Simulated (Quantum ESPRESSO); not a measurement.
# HgPt (Pm) in Quantum ESPRESSO: convergence with smearing width

Aim: find how far smearing width must go before the results for HgPt settle, at PBE. This setting moves, with any that are tied to it; all else stays.

All numbers are computed with Quantum ESPRESSO 7.5; they aren't measurements. Logs are shortened: lines on timing, memory, paths and dates and some standing lists are left out, and cuts for length are marked.

### Step 1. The cell of the first run

The typed cell holds 2 atoms: a = 2.971 Å, b = 2.971 Å, c = 3.825 Å, α = 90.00°, β = 90.00°, γ = 90.00°.

The cell isn't the ideal one: atoms moved at random, drawn with an rms of 0.05 Å.

### Step 2. With smearing width 0.5 eV

pw.in

```
&CONTROL
  calculation = 'scf'
  prefix = 'pwscf'
  outdir = './tmp'
  pseudo_dir = './pseudo'
  tprnfor = .true.
  tstress = .true.
  disk_io = 'nowf'
/
&SYSTEM
  ibrav = 0
  nat = 2
  ntyp = 2
  ecutwfc = 88
  nbnd = 27
  occupations = 'smearing'
  smearing = 'fd'
  degauss = 0.03674932
/
&ELECTRONS
  conv_thr = 4d-10
  electron_maxstep = 120
  mixing_beta = 0.5
/
ATOMIC_SPECIES
Hg   200.5920 Hg.upf
Pt   195.0840 Pt.upf
CELL_PARAMETERS angstrom
   2.9710000000    0.0000000000    0.0000000000
   0.0000000000    2.9710000000    0.0000000000
   0.0000000000    0.0000000000    3.8250000000
ATOMIC_POSITIONS crystal
Hg     0.0131030000   -0.0094800000    0.0004510000
Pt     0.5048180000    0.4903550000    0.5224860000
K_POINTS automatic
6 6 5 0 0 0
```

Potentials or basis: PseudoDojo 0.4 SR PBE stringent.

Launch:

```
$ OMP_NUM_THREADS=1 pw.x -in pw.in > pw.out
```

Run time: 40 s. Hardware: 1 thread of AMD EPYC 9B45 (Zen 5), shared host; peak memory 0.19 GiB.

Results:

* Free energy: -8070.1033 eV
* Pressure: 14.6 GPa
* Largest force: 0.858 eV/Å
* Band gap on the k mesh: none (metal or under the smearing width)

### Step 3. With smearing width 0.3 eV

Edit pw.in of step 2 so:

```diff
@@ -17,3 +17,3 @@
   smearing = 'fd'
-  degauss = 0.03674932
+  degauss = 0.02204959
 /
```

Potentials or basis: PseudoDojo 0.4 SR PBE stringent.

Launch:

```
$ OMP_NUM_THREADS=1 pw.x -in pw.in > pw.out
```

Run time: 40 s. Hardware: 1 thread of AMD EPYC 9B45 (Zen 5), shared host; peak memory 0.19 GiB.

Results:

| Quantity | Value |
| --- | --- |
| Free energy | -8069.8914 eV |
| Pressure | 12.8 GPa |
| Largest force | 0.855 eV/Å |
| Band gap on the k mesh | none (metal or under the smearing width) |

### Step 4. With smearing width 0.2 eV

Edit pw.in of step 3 so:

```diff
@@ -17,3 +17,3 @@
   smearing = 'fd'
-  degauss = 0.02204959
+  degauss = 0.01469973
 /
```

Launch:

```
$ OMP_NUM_THREADS=1 pw.x -in pw.in > pw.out
```

Wall time 41 s (1 thread of AMD EPYC 9B45 (Zen 5), shared host); peak memory 0.19 GiB.

Results:

* Free energy: -8069.8419 eV
* Pressure: 12.4 GPa
* Largest force: 0.853 eV/Å
* Band gap on the k mesh: none (metal or under the smearing width)

### Step 5. With smearing width 0.136 eV

Edit pw.in of step 4 so:

```diff
@@ -17,3 +17,3 @@
   smearing = 'fd'
-  degauss = 0.01469973
+  degauss = 0.00999582
 /
```

Launch:

```
$ OMP_NUM_THREADS=1 pw.x -in pw.in > pw.out
```

Run time: 40 s. Hardware: 1 thread of AMD EPYC 9B45 (Zen 5), shared host; peak memory 0.19 GiB.

Results:

```yaml
Free_energy: -8069.8256 eV
Pressure: 12.2 GPa
Largest_force: 0.852 eV/Å
Band_gap_on_the_k_mesh: none (metal or under the smearing width)
```

### Step 6. With smearing width 0.1 eV

Edit pw.in of step 5 so:

```diff
@@ -17,3 +17,3 @@
   smearing = 'fd'
-  degauss = 0.00999582
+  degauss = 0.00734986
 /
```

Potentials or basis: PseudoDojo 0.4 SR PBE stringent.

Launch:

```
$ OMP_NUM_THREADS=1 pw.x -in pw.in > pw.out
```

Wall time 40 s (1 thread of AMD EPYC 9B45 (Zen 5), shared host); peak memory 0.19 GiB.

It converged, with:

```yaml
Free_energy: -8069.8204 eV
Pressure: 12.1 GPa
Largest_force: 0.851 eV/Å
Band_gap_on_the_k_mesh: none (metal or under the smearing width)
```

### Step 7. With smearing width 0.05 eV

Edit pw.in of step 6 so:

```diff
@@ -17,3 +17,3 @@
   smearing = 'fd'
-  degauss = 0.00734986
+  degauss = 0.00367493
 /
```

Launch:

```
$ OMP_NUM_THREADS=1 pw.x -in pw.in > pw.out
```

Wall time 40 s (1 thread of AMD EPYC 9B45 (Zen 5), shared host); peak memory 0.19 GiB.

It converged, with:

- Free energy: -8069.8164 eV
- Pressure: 12.1 GPa
- Largest force: 0.850 eV/Å
- Band gap on the k mesh: none (metal or under the smearing width)

### Step 8. With smearing width 0.025 eV

Edit pw.in of step 7 so:

```diff
@@ -17,3 +17,3 @@
   smearing = 'fd'
-  degauss = 0.00367493
+  degauss = 0.00183747
 /
```

Launch:

```
$ OMP_NUM_THREADS=1 pw.x -in pw.in > pw.out
```

Run time: 40 s. Hardware: 1 thread of AMD EPYC 9B45 (Zen 5), shared host; peak memory 0.19 GiB.

It converged, with:

```yaml
Free_energy: -8069.8150 eV
Pressure: 12.1 GPa
Largest_force: 0.850 eV/Å
Band_gap_on_the_k_mesh: none (metal or under the smearing width)
```

### Step 9. With smearing width 0.01 eV

Edit pw.in of step 8 so:

```diff
@@ -17,3 +17,3 @@
   smearing = 'fd'
-  degauss = 0.00183747
+  degauss = 0.00073499
 /
```

Potentials or basis: PseudoDojo 0.4 SR PBE stringent.

Launch:

```
$ OMP_NUM_THREADS=1 pw.x -in pw.in > pw.out
```

pw.out:

```text
This program is part of the open-source Quantum ESPRESSO suite
     for quantum simulation of materials; please cite
[... 6 lines left out ...]
     --------------------
     sticks:   dense  smooth     PW     G-vecs:    dense   smooth      PW
     Sum         885     885    261                25431    25431    4155

     Using Slab Decomposition

     bravais-lattice index     =            0
     lattice parameter (alat)  =       5.6144  a.u.
     unit-cell volume          =     227.8418 (a.u.)^3
     number of atoms/cell      =            2
     number of atomic types    =            2
     number of electrons       =        38.00
     number of Kohn-Sham states=           27
     kinetic-energy cutoff     =      88.0000  Ry
     charge density cutoff     =     352.0000  Ry
     scf convergence threshold =      4.0E-10
     mixing beta               =       0.5000
     number of iterations used =            8  plain     mixing
     Exchange-correlation= PBE
                           (   1   4   3   4   0   0   0)

     celldm(1)=   5.614376  celldm(2)=   0.000000  celldm(3)=   0.000000
     celldm(4)=   0.000000  celldm(5)=   0.000000  celldm(6)=   0.000000

     crystal axes: (cart. coord. in units of alat)
               a(1) = (   1.000000   0.000000   0.000000 )
               a(2) = (   0.000000   1.000000   0.000000 )
               a(3) = (   0.000000   0.000000   1.287445 )

     reciprocal axes: (cart. coord. in units 2 pi/alat)
               b(1) = (  1.000000  0.000000  0.000000 )
               b(2) = (  0.000000  1.000000  0.000000 )
               b(3) = (  0.000000  0.000000  0.776732 )

     PseudoPot. # 1 for Hg read from file:
     Hg.upf
     Pseudo is Norm-conserving + core correction, Zval = 20.0
     Generated using ONCVPSP code by D. R. Hamann
     Using radial grid of 1262 points,  7 beta functions with:
                l(1) =   0
                l(2) =   0
                l(3) =   1
                l(4) =   1
                l(5) =   2
                l(6) =   2
                l(7) =   3

     PseudoPot. # 2 for Pt read from file:
     Pt.upf
     Pseudo is Norm-conserving + core correction, Zval = 18.0
     Generated using ONCVPSP code by D. R. Hamann
     Using radial grid of 1374 points,  8 beta functions with:
                l(1) =   0
                l(2) =   0
                l(3) =   1
                l(4) =   1
                l(5) =   2
                l(6) =   2
                l(7) =   3
                l(8) =   3

     atomic species   valence    mass     pseudopotential
     Hg               20.00   200.59200     Hg( 1.00)
     Pt               18.00   195.08400     Pt( 1.00)

     No symmetry found

   Cartesian axes

     site n.     atom                  positions (alat units)
         1        Hg     tau(   1) = (   0.0131030  -0.0094800   0.0005806  )
         2        Pt     tau(   2) = (   0.5048180   0.4903550   0.6726721  )

     number of k points=    92  Fermi-Dirac smearing, width (Ry)=  0.0007
                       cart. coord. in units 2pi/alat
        k(    1) = (   0.0000000   0.0000000   0.0000000), wk =   0.0111111
        k(    2) = (   0.0000000   0.0000000   0.1553464), wk =   0.0222222
        k(    3) = (   0.0000000   0.0000000   0.3106928), wk =   0.0222222
        k(    4) = (   0.0000000   0.1666667   0.0000000), wk =   0.0222222
        k(    5) = (   0.0000000   0.1666667   0.1553464), wk =   0.0222222
        k(    6) = (   0.0000000   0.1666667   0.3106928), wk =   0.0222222
[... 84 lines left out ...]
        k(   91) = (  -0.5000000   0.3333333  -0.3106928), wk =   0.0222222
        k(   92) = (   0.5000000  -0.3333333  -0.3106928), wk =   0.0222222

     Dense  grid:    25431 G-vectors     FFT dimensions: (  36,  36,  45)

     Initial potential from superposition of free atoms

     starting charge      37.9998, renormalised to      38.0000
     Starting wfcs are   20 randomized atomic wfcs +    7 random wfcs

     Self-consistent Calculation

     iteration #  1     ecut=    88.00 Ry     beta= 0.50
     Davidson diagonalization with overlap
     ethr =  1.00E-02,  avg # of iterations =  4.2

     Threshold (ethr) on eigenvalues was too large:
     Diagonalizing with lowered threshold

     Davidson diagonalization with overlap
     ethr =  1.73E-04,  avg # of iterations =  2.1

     total energy              =    -593.10634996 Ry
     estimated scf accuracy    <       0.06553425 Ry

     iteration #  2     ecut=    88.00 Ry     beta= 0.50
     Davidson diagonalization with overlap
     ethr =  1.72E-04,  avg # of iterations =  2.3
[... 43 lines left out ...]
     total energy              =    -593.12039511 Ry
     estimated scf accuracy    <          2.7E-09 Ry

     iteration #  9     ecut=    88.00 Ry     beta= 0.50
     Davidson diagonalization with overlap
     ethr =  7.11E-12,  avg # of iterations =  2.3

     End of self-consistent calculation

          k = 0.0000 0.0000 0.0000 (  3145 PWs)   bands (ev):

   -93.8975 -76.5645 -42.2171 -42.2165 -42.2145 -30.7517 -30.6914 -30.6911
    10.8800  12.7040  12.8930  14.4156  14.4173  15.0583  17.5699  18.4700
    20.3167  20.3190  20.5695  23.1437  28.2840  29.8451  29.8501  35.5951
    37.3038  38.9667  38.9829

          k = 0.0000 0.0000 0.1553 (  3177 PWs)   bands (ev):

   -93.8975 -76.5645 -42.2171 -42.2164 -42.2147 -30.7541 -30.6915 -30.6912
    11.3686  12.7857  13.1075  14.4856  14.4867  15.0861  17.3965  18.0453
    19.9228  19.9229  20.5080  20.8928  30.9781  30.9787  31.5889  35.9982
    36.7906  38.6101  38.8586
[... 407 lines left out ...]
          k = 0.3333 0.1667-0.1553 (  3181 PWs)   bands (ev):

   -93.8960 -76.5605 -42.2567 -42.2270 -42.2107 -30.7767 -30.7438 -30.7137
    13.1268  13.5558  13.9556  14.0320  14.2137  15.0563  17.9543  18.4741
    18.8750  19.6428  19.9374  24.3395  25.0840  30.6515  31.3008  34.1710
    35.9335  36.7340  38.8134

          k =-0.3333-0.1667-0.1553 (  3181 PWs)   bands (ev):

   -93.8960 -76.5605 -42.2567 -42.2270 -42.2107 -30.7766 -30.7439 -30.7137
    13.1229  13.5543  13.9576  14.0365  14.2099  15.0572  17.9550  18.4737
    18.8817  19.6412  19.9395  24.3330  25.0830  30.6657  31.2959  34.1445
    35.9361  36.7397  38.8213

          k = 0.3333-0.1667 0.1553 (  3181 PWs)   bands (ev):

   -93.8960 -76.5605 -42.2567 -42.2270 -42.2107 -30.7766 -30.7439 -30.7137
    13.1228  13.5543  13.9576  14.0366  14.2099  15.0572  17.9552  18.4737
    18.8817  19.6412  19.9395  24.3330  25.0829  30.6655  31.2959  34.1445
    35.9360  36.7398  38.8214
[... 29 lines left out ...]
          k = 0.3333 0.1667-0.3107 (  3171 PWs)   bands (ev):

   -93.8959 -76.5605 -42.2568 -42.2269 -42.2116 -30.7761 -30.7460 -30.7136
    13.1112  13.3966  14.0027  14.1743  14.5719  15.4374  17.6082  18.6125
    18.7779  19.8019  20.5394  22.2192  25.8893  28.4292  31.8494  34.2289
    36.0919  37.3106  38.6371

          k =-0.3333-0.1667-0.3107 (  3171 PWs)   bands (ev):

   -93.8959 -76.5605 -42.2568 -42.2269 -42.2116 -30.7760 -30.7461 -30.7136
    13.1096  13.3963  14.0025  14.1735  14.5721  15.4392  17.6088  18.6148
    18.7802  19.8011  20.5362  22.2211  25.8851  28.4339  31.8416  34.2313
    36.1025  37.2941  38.6230

          k = 0.3333-0.1667 0.3107 (  3171 PWs)   bands (ev):

   -93.8959 -76.5605 -42.2568 -42.2269 -42.2116 -30.7760 -30.7461 -30.7136
    13.1096  13.3963  14.0026  14.1735  14.5721  15.4392  17.6089  18.6148
    18.7802  19.8011  20.5363  22.2209  25.8851  28.4340  31.8415  34.2314
    36.1022  37.2941  38.6231
[... 148 lines left out ...]
          k = 0.5000-0.3333-0.3107 (  3166 PWs)   bands (ev):

   -93.8948 -76.5576 -42.2680 -42.2532 -42.2081 -30.7998 -30.7689 -30.7387
    13.1579  13.4162  13.7190  14.7014  14.9183  17.0065  17.2126  17.4452
    19.6950  20.6600  23.4038  24.2000  25.4587  25.8790  29.6832  30.6754
    32.4054  32.9112  40.6741

     the Fermi energy is    21.8051 ev

!    total energy              =    -593.12039511 Ry
     estimated scf accuracy    <          1.7E-10 Ry
     smearing contrib. (-TS)   =      -0.00004280 Ry
     internal energy E=F+TS    =    -593.12035231 Ry

     The total energy is F=E-TS. E is the sum of the following terms:
     one-electron contribution =    -163.90581916 Ry
     hartree contribution      =     103.86024992 Ry
     xc contribution           =    -102.61134304 Ry
     ewald contribution        =    -430.46344003 Ry

     convergence has been achieved in   9 iterations

     Forces acting on atoms (cartesian axes, Ry/au):

     atom    1 type  1   force =    -0.00480420   -0.00009585    0.03271671
     atom    2 type  2   force =     0.00480420    0.00009585   -0.03271671

     Total force =     0.046765     Total SCF correction =     0.000018

     Computing stress (Cartesian axis) and pressure

          total   stress  (Ry/bohr**3)                   (kbar)     P=      121.12
   0.00079332   0.00000012  -0.00001325          116.70        0.02       -1.95
   0.00000012   0.00079601  -0.00000026            0.02      117.10       -0.04
  -0.00001325  -0.00000026   0.00088068           -1.95       -0.04      129.55

=------------------------------------------------------------------------------=
   JOB DONE.
=------------------------------------------------------------------------------=
```

It took 40 s on 1 thread of AMD EPYC 9B45 (Zen 5), shared host; peak memory 0.19 GiB.

What came out:

| Quantity | Value |
| --- | --- |
| Free energy | -8069.8141 eV |
| Pressure | 12.1 GPa |
| Largest force | 0.850 eV/Å |
| Band gap on the k mesh | none (metal or under the smearing width) |

### Step 10. Result

```tsv
smearing width	energy less the tightest run, at zero smearing (meV/atom)	pressure (GPa)	largest force (eV/Å)	SCF cycles	CPU time (s)	peak memory (GiB)
0.5 eV	38.78	14.64	0.858	9	40	0.19
0.3 eV	11.04	12.84	0.855	9	40	0.19
0.2 eV	2.88	12.36	0.853	9	41	0.19
0.136 eV	0.21	12.18	0.852	9	40	0.19
0.1 eV	-0.57	12.13	0.851	9	40	0.19
0.05 eV	-0.56	12.11	0.850	9	40	0.19
0.025 eV	-0.22	12.11	0.850	9	40	0.19
0.01 eV	0.00	12.11	0.850	9	40	0.19
```

Against the tightest run, the energy stays within 1 meV/atom from 0.136 eV on; the pressure stays within 0.1 GPa from 0.136 eV on; the largest force stays within 0.005 eV/Å from 0.3 eV on. Narrower smearing needs a denser k mesh, so at a fixed mesh the narrowest width isn't the most accurate. The tightest run that finished is the yardstick and may itself not be fully converged.
